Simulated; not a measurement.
# NbB2 (P6/mmm): notebook

One crystal, NbB2, is run at these levels: r2SCAN, RPBE+D4+U; tasks: density of states, computed Hubbard U.

Program: an electronic-structure code. These are calculated values, not measurements. Logs are shortened: lines on timing, memory, paths and dates and some standing lists are left out, and cuts for length are marked.

### 1 The structure

Symmetry: P6/mmm, No. 191, hexagonal system. Conventional cell: a = 3.086 Å, b = 3.086 Å, c = 3.306 Å, α = 90.00°, β = 90.00°, γ = 120.00°. Around Nb (site symmetry 6/mmm) lie 12 B at 2.43 Å. Around B (site symmetry -6m2) lie 3 B at 1.78 Å.

### 2 Density of states, r2SCAN, spin-orbit coupling, no magnetisation (cell strained at random at fixed volume)

The input, input.yaml:

```yaml
crystal:
  lattice:
    - [3.050341, -0.072444, -0.00531]
    - [-1.587909, 2.721387, -0.010206]
    - [-0.005689, -0.01591, 3.330875]
  atoms:
    - { symbol: Nb, position: [0.0, 0.0, 0.0] }
    - { symbol: B, position: [0.6666666667, 0.3333333333, 0.5] }
    - { symbol: B, position: [0.3333333333, 0.6666666667, 0.5] }
hamiltonian:
  xc: r2scan
  pseudopotentials: { kind: paw_fr }
magnetization:
  noncollinear: true
  spin_orbit: true
kpoints:
  mp_grid: { grid: [8, 8, 6] }
scf:
  occupations: { method: methfessel_paxton, width: 0.1 }
  n_extra_bands: 7
output:
  forces: true
  stress: true
  eigenvalues: true
  dos: { projected: false, de: 0.05, nscf_kmesh: { grid: [12, 12, 9] } }
  write_density: true
  write_potential: true
  elf: true
  volumetric_format: npy
```

Potentials or basis: built-in PAW.

Run with:

```bash
dft run input.yaml --threads 2 --pin off --max-ram 5120MiB --backend cpu --events-out ev --progress --plain --runs-dir out
```

What it wrote:

```text
Warning: RAYON_NUM_THREADS=2 ignored (pool sized by the plan → 2); use --threads N
scf.n_extra_bands = 7 over 19 filled bands (N_el = 19.0): the run solves 26 bands
Engine: dft, aarch64-unknown-linux-gnu
Pseudopotentials: kind: paw_fr
Pseudopotential: Nb, paw_fr, valence charge 13, recommended cutoff 500 eV (meta_gga), Nb.paw#standard-fr
Pseudopotential: B, paw_fr, valence charge 3, recommended cutoff 500 eV (meta_gga), B.paw#standard-fr
Functional definition: r2SCAN
  parameter k0 = 0.174
  parameter k1 = 0.065
  parameter a1 = 4.9479
  exchange = r2scan_x(k0 = k0, k1 = k1, a1 = a1)
  correlation = r2scan_c
non-collinear run that drives no moment, with spin-orbit: no starting moment large enough to seed its density (crystal.atoms[].spin), no starting occupations that ask for one, no magnetisation constraint and no magnetic field, so the semilocal B_xc is pinned to zero
Crystal: 3 atoms, lattice volume = 27.266 Å³
Basis set: ecut = 500 eV, 701 PW (Γ), exchange–correlation on 96×96×100 points (64 copies of the dense FFT grid, shifted against one another)
Bands: 26, of which v1, the nominal top of the filled ones, is band 19 counted from 1 (18 counted from 0)
Symmetry: 2 space group operations + 2 with time reversal
Magnetic group: BNS 2.5 (UNI 5), of the structure as read, at distance tolerance 3.0e-5 Å
k-points: 196 of 384
Projection manifold: j_resolved (fully-relativistic pseudo-atomic orbitals)
Non-local potential: Nb, projectors of the file, l = 0: 3, l = 1: 4, l = 2: 4, l = 3: 2
Non-local potential: B, projectors of the file, l = 0: 2, l = 1: 4, l = 2: 2
PAW form: soft (Blöchl's): semilocal exchange-correlation on the pseudo side does not see the compensation charge
PAW frozen core: Nb, regenerated for the run's functional (the file was generated under x = pbe(κ = 0.804, μ = 0.2195149727645171), c = pbe(β = 0.06672455060314922))
PAW frozen core: B, regenerated for the run's functional (the file was generated under x = pbe(κ = 0.804, μ = 0.2195149727645171), c = pbe(β = 0.06672455060314922))
PAW one-centre angular grid: Nb, 590 points (default); XC on 160 Gauss nodes
PAW one-centre angular grid: B, 302 points (default); XC on 160 Gauss nodes
Initial density: superposition of atomic densities (chi_scale 0.1, normalization cell, long waves kept (reshape's long-wave potential 0.00 eV rms))
Initial wavefunctions: pseudopotential atomic-orbital guess
Functional: x = r2scan, c = r2scan; τ floored in thin density (d = 2e-4 eV/Å³)
SCF iter   1: F=—  HF=-4875.796882 eV  |F-HF|=—  |Δ(HF+E_count)|=         —  Δρ=1.27e-1  dr2=8.48e0  dr2_τ=1.78e-1  dr2_m=0.00e0 (ungated)  ethr=3.10e-3  |M|=0.00e0 ∫|m|=0.00e0 μB  |m|>n=0.0e0 m-floor=0.0e0 τ_xc=0.0e0  β_m=0.30  ⟨swp⟩=5.5  Hψ=13137  notcnv=0
preconditioner: auto → none  [metal: Δε(μ)=0.008 eV  Ē_g=10.478 eV  σ=0.100 eV  W_gap=0.07  n_scr=8 (ndim 8)  ℏωp=23.6 eV  f_vac=0.000  D(μ)=0.85/eV (n_scr^D=6)  sad-step TF]
SCF iter   2: F=—  HF=-4874.501499 eV  |F-HF|=—  |Δ(HF+E_count)|=    1.30e0  S|Δr|=    0.00e0  Δρ=8.50e-2  dr2=3.69e0  dr2_τ=1.05e-2  dr2_m=0.00e0 (ungated)  ethr=3.10e-3  |M|=0.00e0 ∫|m|=0.00e0 μB  |m|>n=0.0e0 m-floor=0.0e0 τ_xc=0.0e0  β_m=0.58  ⟨swp⟩=2.7  Hψ=5248  notcnv=0  defer=374
SCF iter   3: F=—  HF=-4873.522690 eV  |F-HF|=—  |Δ(HF+E_count)|=   9.79e-1  S|Δr|=    0.00e0  Δρ=1.34e-2  dr2=4.55e-2  dr2_τ=1.80e-3  dr2_m=0.00e0 (ungated)  ethr=3.10e-3  |M|=0.00e0 ∫|m|=0.00e0 μB  |m|>n=0.0e0 m-floor=0.0e0 τ_xc=0.0e0  β_m=0.69  ⟨swp⟩=3.6  Hψ=5858  notcnv=0  defer=372
SCF iter   4: F=—  HF=-4873.526012 eV  |F-HF|=—  |Δ(HF+E_count)|=   3.32e-3  S|Δr|=    0.00e0  Δρ=3.92e-3  dr2=4.90e-3  dr2_τ=1.35e-4  dr2_m=0.00e0 (ungated)  ethr=2.40e-4  |M|=0.00e0 ∫|m|=0.00e0 μB  |m|>n=0.0e0 m-floor=0.0e0 τ_xc=0.0e0  β_m=0.65  ⟨swp⟩=2.2  Hψ=5523  notcnv=0  defer=338
SCF iter   5: F=—  HF=-4873.525595 eV  |F-HF|=—  |Δ(HF+E_count)|=   4.17e-4  S|Δr|=    0.00e0  Δρ=1.48e-3  dr2=6.91e-4  dr2_τ=3.34e-6  dr2_m=0.00e0 (ungated)  ethr=2.58e-5  |M|=0.00e0 ∫|m|=0.00e0 μB  |m|>n=0.0e0 m-floor=0.0e0 τ_xc=0.0e0  β_m=0.79  ⟨swp⟩=2.6  Hψ=3707  notcnv=0  defer=338
SCF iter   6: F=—  HF=-4873.525530 eV  |F-HF|=—  |Δ(HF+E_count)|=   6.49e-5  S|Δr|=    0.00e0  Δρ=1.93e-4  dr2=8.96e-6  dr2_τ=5.33e-8  dr2_m=0.00e0 (ungated)  ethr=3.64e-6  |M|=0.00e0 ∫|m|=0.00e0 μB  |m|>n=0.0e0 m-floor=0.0e0 τ_xc=0.0e0  β_m=0.78  ⟨swp⟩=2.7  Hψ=4098  notcnv=0  defer=338
SCF iter   7: F=—  HF=-4873.525531 eV  |F-HF|=—  |Δ(HF+E_count)|=   6.77e-7  S|Δr|=    0.00e0  Δρ=4.14e-5  dr2=5.19e-7  dr2_τ=8.01e-9  dr2_m=0.00e0 (ungated)  ethr=4.71e-8  |M|=0.00e0 ∫|m|=0.00e0 μB  |m|>n=0.0e0 m-floor=0.0e0 τ_xc=0.0e0  β_m=0.80  ⟨swp⟩=2.7  Hψ=4316  notcnv=0  defer=338
SCF iter   8: F=-4873.525531 eV  HF=-4873.525531 eV  |F-HF|=2.15e-9  |Δ(HF+E_count)|=   5.00e-8  S|Δr|=    0.00e0  Δρ=4.22e-6  dr2=3.50e-9  dr2_τ=1.12e-10  dr2_m=0.00e0 (ungated)  ethr=5.26e-10  |M|=0.00e0 ∫|m|=0.00e0 μB  |m|>n=0.0e0 m-floor=0.0e0 τ_xc=0.0e0  ⟨swp⟩=13.8  Hψ=18923  notcnv=0
SCF 1 converged in 8 iterations: F = -4873.525531 eV  dr2 = 3.50e-9
NSCF: frozen V_eff on 650 k-points
SCF converged after 8 iterations
Stability not checked: this state was not tested for a lower state beside it, because cold or Methfessel-Paxton smearing, or corrected tetrahedra, fill the levels in a way that the test cannot read (fill_not_monotonic; see scf.lower_state_search)
Magnetization: |M| = 0.0000 μB,  M = (+0.0000, +0.0000, +0.0000) μB
Absolute magnetization: 0.0000 μB (∫|m|)
  site 0: m = (+0.0000, +0.0000, +0.0000) μB, |m| = 0.0000 μB  (R = 0.99 Å)
  site 1: m = (+0.0000, +0.0000, +0.0000) μB, |m| = 0.0000 μB  (R = 0.71 Å)
  site 2: m = (+0.0000, +0.0000, +0.0000) μB, |m| = 0.0000 μB  (R = 0.71 Å)
Free energy (F): -4873.525531 eV
Harris-Foulkes:  -4873.525531 eV  (|F-HF|=2.15e-9)
Internal energy: -4873.525843 eV  (E = F + TS)
E sigma→0 (E₀):  -4873.525609 eV
Entropy (-TS):   0.000312 eV (0.104 meV/atom)
Fermi energy:    18.926106 eV
--- Per-component energies (eV) ---
  E_band       = -27.566689
  E_kinetic    = 497.823889
  E_local      = -696.309107  (includes V_loc(G=0)·N_el)
  E_nonlocal   = 139.826887
  E_hartree    = 224.690141
  E_xc         = -235.591646
  E_vxc        = -323.649128  (∫ρ·V_xc dr)
  E_paw        = -3244.668262  (= ΣΔE_a)
  E_vpaw       = -113.453026  (= ΣTr[D̂ρ^β])
  E_aug_tail   = 0.000002  (compensation charges beyond the density's cutoff)
  E_vtau       = 18.813348  (kinetic-family band-sum trace: ∫τ·v_τ [+ j·A + Jᵃ·Aᵃ] dr)
  E_ewald      = -1559.068237
  E_core_change = -0.229509  (= ΣΔE_core)
  E_smearing   = 0.000312  (= −TS)
  E_closure    = -0.000000  (closes the sum)
  Σ components = -4873.525531   (vs F -4873.525531, Δ=0.00e0)
--- Forces (eV/Å), atoms counted from 1 ---
  atom   1  Nb     0.00000000     0.00000000     0.00000000
  atom   2  B      0.02205577    -0.01013932     0.00734682
  atom   3  B     -0.02205577     0.01013932    -0.00734682
  max |Σ_I F_I| component: 0.00e0 eV/Å
--- Stress (GPa, compression-positive) ---
       10.739200      11.746484       1.073911
       11.746484       2.980857       2.256532
        1.073911       2.256532       3.813988
  P = ⅓ Tr σ = 5.8447 GPa (58.447 kbar)
--- Band table (eV; the first three rows and the last of 196) ---
  k-point 0: bands = ["-38.7770", "-38.7770", "-15.3932", "-15.3932", "-13.4196", "-13.4196", "-13.0873", "-13.0873", "3.4991", "3.4991", "14.0623", "14.0623", "14.2747", "14.2747", "14.7400", "14.7400", "15.3016", "15.3016", "20.1474", "20.1474", "20.3019", "20.3019", "21.9732", "21.9732", "22.3061", "22.3061"]
  k-point 1: bands = ["-38.7710", "-38.7710", "-15.4292", "-15.4292", "-13.4746", "-13.4746", "-13.0795", "-13.0795", "3.9513", "3.9513", "12.7810", "12.7810", "14.3998", "14.3998", "14.9748", "14.9748", "16.6786", "16.6786", "18.8326", "18.8326", "19.0643", "19.0643", "20.9912", "20.9912", "21.4210", "21.4210"]
  k-point 2: bands = ["-38.7590", "-38.7590", "-15.5070", "-15.5070", "-13.5734", "-13.5734", "-13.0636", "-13.0636", "5.0677", "5.0677", "10.7892", "10.7892", "15.3691", "15.3691", "15.8985", "15.8985", "17.4570", "17.4570", "17.7118", "17.7118", "18.4110", "18.4110", "18.9858", "18.9858", "19.5746", "19.5746"]
  k-point 195: bands = ["-38.6549", "-38.6549", "-15.7126", "-15.7126", "-13.8686", "-13.8686", "-13.3810", "-13.3810", "6.5157", "6.5157", "10.0513", "10.0513", "12.5349", "12.5349", "12.7661", "12.7661", "14.9599", "14.9599", "20.9736", "20.9736", "21.9594", "21.9594", "23.0591", "23.0591", "23.8158", "23.8158"]
```

Run time: 58 s. Hardware: 2 threads of Arm Neoverse V2, shared host; peak memory 0.89 GiB.

What came out:

```
Free energy                          : -4873.5255 eV
Pressure                             : 5.8 GPa
Largest force                        : 0.025 eV/Å
Band gap on the k mesh               : none (metal or under the smearing width)
Density of states at the Fermi level : 0.96 states/eV per cell
```

Forces on the atoms (eV/Å):
```
Nb   0.000  0.000  0.000
B    0.022 -0.010  0.007
B   -0.022  0.010 -0.007
```

Levels at points of the mesh, in eV from the Fermi level:
```csv
k point,band 15,band 16,band 17,band 18,band 19,band 20,band 21,band 22
"(0.00, 0.00, 0.00)",-4.19,-4.19,-3.62,-3.62,1.22,1.22,1.38,1.38
"(0.00, 0.00, -0.50)",-1.98,-1.98,-1.96,-1.96,-1.74,-1.74,-1.66,-1.66
"(0.00, -0.50, 0.00)",-4.71,-4.71,-4.44,-4.44,0.39,0.39,1.76,1.76
"(0.00, -0.50, -0.50)",-6.20,-6.20,-3.86,-3.86,2.08,2.08,3.05,3.05
"(-0.50, 0.00, 0.00)",-4.98,-4.98,-4.90,-4.90,0.04,0.04,1.46,1.46
"(-0.50, 0.00, -0.50)",-6.38,-6.38,-3.41,-3.41,2.28,2.28,3.01,3.01
"(-0.50, -0.50, 0.00)",-4.67,-4.67,-4.31,-4.31,0.46,0.46,1.83,1.83
"(-0.50, -0.50, -0.50)",-6.16,-6.16,-3.97,-3.97,2.05,2.05,3.03,3.03
```

States per cell in windows of 1 eV (zero at the Fermi level; states under -8 eV left out):
| from (eV) | total |
| --- | --- |
| -8.0 | 0.69 |
| -7.0 | 1.12 |
| -6.0 | 1.59 |
| -5.0 | 1.81 |
| -4.0 | 1.05 |
| -3.0 | 0.39 |
| -2.0 | 0.24 |
| -1.0 | 0.71 |
| 0.0 | 1.20 |
| 1.0 | 1.36 |
| 2.0 | 1.77 |
| 3.0 | 1.40 |
| 4.0 | 0.81 |
| 5.0 | 0.49 |
| 6.0 | 0.07 |
| 7.0 | 0.00 |

Caveat: the PAW data sets come from PBE, with cores solved anew for the run's functional, which leaves a small shift of forces and pressure.

### 3 Computed Hubbard U, RPBE+D4+U, collinear spin, random start

The input, input.yaml:

```yaml
crystal:
  lattice:
    - [3.086, 0.0, 0.0]
    - [-1.543, 2.6725543961, 0.0]
    - [0.0, 0.0, 3.306]
  atoms:
    - { symbol: Nb, position: [0.0, 0.0, 0.0], spin: -0.4 }
    - { symbol: B, position: [0.6666666667, 0.3333333333, 0.5] }
    - { symbol: B, position: [0.3333333333, 0.6666666667, 0.5] }
hamiltonian:
  xc: rpbe
  pseudopotentials: { kind: nc, accuracy: stringent }
  dispersion: d4
  hubbard:
    sites: [{ species: Nb, l: d, u_eff: linear-response }]
    lr: { qmesh: [2, 2, 2] }
    projectors: atomic
magnetization:
  spin_polarized: true
kpoints:
  mp_grid: { grid: [7, 7, 6] }
scf:
  occupations: { method: fermi_dirac, width: 0.025 }
output:
  forces: true
  stress: true
  write_density: true
  write_potential: true
  elf: true
  volumetric_format: npy
```

Potentials or basis: PseudoDojo stringent (PBE files).

Run with:

```bash
dft run input.yaml --threads 2 --pin off --max-ram 5120MiB --backend cpu --events-out ev --progress --plain --runs-dir out
```

What it wrote:

```text
Warning: The stringent table, which hamiltonian.pseudopotentials names, holds the potential of the library's standard table for Nb, B (one content_sha256, or a second file that the publisher made of the same generator input, which states another). The run takes no other species from the library, so that hamiltonian.pseudopotentials.accuracy: standard would change no potential of it. The deck needs no change, but a comparison with a run at hamiltonian.pseudopotentials.accuracy: standard does not test the potential of Nb, B. With hamiltonian.pseudopotentials.accuracy and source left out a run reads another potential of Nb, B, from this project's own files. To test it, run on another potential, such as that of hamiltonian.pseudopotentials: {kind: paw}
Warning: output.stress: scf.convergence.dr2_threshold = 1e-7 eV (the SCF's general default) is looser than the 3e-10 eV advised for a printed stress (1e-10 eV for each atom of the cell: 3). What an SCF threshold leaves in a stress goes as its square root, and in the free energy as the threshold itself, and one threshold admits the most on a small cell: of the crystals measured, under no hybrid functional and no lock of the moments, on runs that ended without the residual-converged pass, on stresses that held no estimate of that error, the worst erred by over 100 MPa in a component at 1e-7 eV an atom and by under 5 at 1e-10. Set scf.convergence.dr2_threshold to 3e-10 eV or tighter. The threshold is an SCF's pass mark: one that does not reach it within its budget of iterations ends unconverged, or closes short of it on a stop that the run arms, and scf.convergence.dr2_threshold's page says what that costs each kind of run
Warning: RAYON_NUM_THREADS=2 ignored (pool sized by the plan → 2); use --threads N
Engine: dft, aarch64-unknown-linux-gnu
Pseudopotentials: kind: nc
Pseudopotential: Nb, nc, valence charge 13, recommended cutoff 1115.666836 eV (normal), Nb.nc.paw (PseudoDojo's, or run here from an input of PseudoDojo's; its table is named by hamiltonian.pseudopotentials.accuracy)
Pseudopotential: B, nc, valence charge 3, recommended cutoff 1034.032677 eV (normal), B.nc.paw (PseudoDojo's, or run here from an input of PseudoDojo's; its table is named by hamiltonian.pseudopotentials.accuracy)
Functional definition: RPBE
  parameter kappa = 0.804
  parameter beta = 0.06672455060314922
  exchange = rpbe_x(kappa = kappa, mu = beta*pi^2/3)
  correlation = pbe_c(beta = beta)
davidson cushion auto → off  (block headroom 4 ≥ Hubbard manifold empty extent 3; pin scf.eigensolver.cushion to override)
LR-U cycle 1: input U_eff = [0.000] eV
Crystal: 3 atoms, lattice volume = 27.266 Å³
[... 96 lines left out ...]
  E_vhub       = -3.696297  (the Hubbard potential's part of the band-sum identity)
  E_ewald      = -1559.406015
  E_disp       = -2.401007  (pairwise vdW)
  E_smearing   = -0.003464  (= −TS)
  E_closure    = -0.000000  (closes the sum)
  Σ components = -1856.482174   (vs F -1856.482174, Δ=0.00e0)
--- Forces (eV/Å), atoms counted from 1 ---
  atom   1  Nb     0.00000000     0.00000000     0.00000000
  atom   2  B      0.00000000     0.00000000     0.00000000
  atom   3  B      0.00000000    -0.00000000    -0.00000000
  max |Σ_I F_I| component: 1.11e-16 eV/Å
--- Stress (GPa, compression-positive) ---
      -11.758758      -0.000000      -0.000000
       -0.000000     -11.758758      -0.000000
       -0.000000      -0.000000     -16.833107
  P = ⅓ Tr σ = -13.4502 GPa (-134.502 kbar)
--- Band table (eV; the first three rows and the last of 64) ---
  k-point 0 ↑: bands = ["-36.6249", "-12.8111", "-12.3623", "-12.3623", "4.4250", "14.2251", "14.2251", "14.2456", "15.6310", "19.9906", "19.9906", "21.9244", "21.9244", "23.1766"]
  k-point 1 ↑: bands = ["-36.6282", "-12.9147", "-12.3547", "-12.3547", "4.8813", "12.9522", "14.5555", "14.5555", "16.7487", "18.7075", "18.7075", "21.0051", "21.0051", "23.2572"]
  k-point 2 ↑: bands = ["-36.6564", "-13.1054", "-12.3392", "-12.3392", "5.9687", "11.0431", "15.5187", "15.5187", "17.3222", "17.3222", "18.4538", "19.0878", "19.0878", "23.1850"]
  k-point 31 ↓: bands = ["-36.5006", "-12.9878", "-12.9560", "-12.7647", "7.2419", "8.8524", "12.5894", "14.0408", "14.2287", "21.0817", "22.9794", "22.9971", "23.9279", "25.0234"]
Occupation matrices written to <dir>
```

rho_z.tsv:

```text
# z_ang	rho[e/angstrom^3]	rho_spin[e/angstrom^3]
# format = dft-planar-average/11
# lattice	3.086000000	0.000000000	0.000000000
# lattice	-1.543000000	2.672554396	0.000000000
# lattice	0.000000000	0.000000000	3.306000000
# sites	3
# site	41	0.000000000	0.000000000	0.000000000
# site	5	1.543000000	0.890851465	1.653000000
# site	5	0.000000000	1.781702931	1.653000000
0.000000	1.124580e0	-1.357882e-6
0.082650	1.126181e0	-1.212987e-6
0.165300	1.128176e0	-8.545869e-7
0.247950	1.118917e0	-4.504657e-7
0.330600	1.077711e0	-1.393949e-7
0.413250	9.893782e-1	3.532322e-8
[... 32 lines left out ...]
3.140700	1.128176e0	-8.545869e-7
3.223350	1.126181e0	-1.212987e-6
```

v_z.tsv:

```text
# z_ang	v_es[eV]	v_tot_up[eV]	v_tot_dn[eV]
# format = dft-planar-average/11
# xc	rpbe
# density_cutoff_ev	4462.667344
# datasets	Nb=:simpson_from_first_knot	B=:simpson_from_first_knot
# lattice	3.086000000	0.000000000	0.000000000
# lattice	-1.543000000	2.672554396	0.000000000
# lattice	0.000000000	0.000000000	3.306000000
# sites	3
# site	41	0.000000000	0.000000000	0.000000000
# site	5	1.543000000	0.890851465	1.653000000
# site	5	0.000000000	1.781702931	1.653000000
0.000000	-1.538664e1	-3.091595e1	-3.091597e1
0.082650	-1.456401e1	-3.001801e1	-3.001803e1
0.165300	-1.221974e1	-2.745752e1	-2.745753e1
0.247950	-8.700839e0	-2.360765e1	-2.360766e1
0.330600	-4.514752e0	-1.900653e1	-1.900653e1
0.413250	-2.282873e-1	-1.424818e1	-1.424818e1
[... 32 lines left out ...]
3.140700	-1.221974e1	-2.745752e1	-2.745753e1
3.223350	-1.456401e1	-3.001801e1	-3.001803e1
```

Run time: 1.8 min. Hardware: 2 threads of Arm Neoverse V2, shared host; peak memory 1.3 GiB.

What came out:

| Item | Value |
| --- | --- |
| Free energy | -1856.4822 eV |
| Pressure | -13.5 GPa |
| Band gap on the k mesh | none (metal or under the smearing width) |
| Net moment | 0.00 μB per cell |
| Absolute moment | 0.00 μB per cell |

Levels at points of the mesh, in eV from the Fermi level:
Spin up:
```
            k point  band 5  band 6  band 7  band 8  band 9  band 10  band 11  band 12  band 13  band 14
 (0.00, 0.00, 0.00)  -14.50   -4.70   -4.70   -4.68   -3.29     1.07     1.07     3.00     3.00     4.25
(0.00, 0.00, -0.50)  -12.15   -8.99   -2.16   -2.16   -2.10    -2.10    -1.48    -1.48     0.55     4.23
```
Spin down:
| k point | band 5 | band 6 | band 7 | band 8 | band 9 | band 10 | band 11 | band 12 | band 13 | band 14 |
| --- | --- | --- | --- | --- | --- | --- | --- | --- | --- | --- |
| (0.00, 0.00, 0.00) | -14.50 | -4.70 | -4.70 | -4.68 | -3.29 | 1.07 | 1.07 | 3.00 | 3.00 | 4.25 |
| (0.00, 0.00, -0.50) | -12.15 | -8.99 | -2.16 | -2.16 | -2.10 | -2.10 | -1.48 | -1.48 | 0.55 | 4.23 |

Eigenvalues of the final occupation matrices:
| site | spin | trace | eigenvalues |
| --- | --- | --- | --- |
| site 1 | 1 | 3.36 | 0.63 0.67 0.67 0.70 0.70 |
| site 1 | 2 | 3.36 | 0.63 0.67 0.67 0.70 0.70 |

Caveat: the potentials were made for another functional, which shifts forces and pressure; the magnetic or orbital state may not be the lowest; pairwise dispersion overbinds metals, which lowers pressure and volume; the U is typed as a test and isn't derived for this compound; the starting moments weren't kept; the thresholds are loose for stress. The state reached can hang on the start; a lower one may exist.
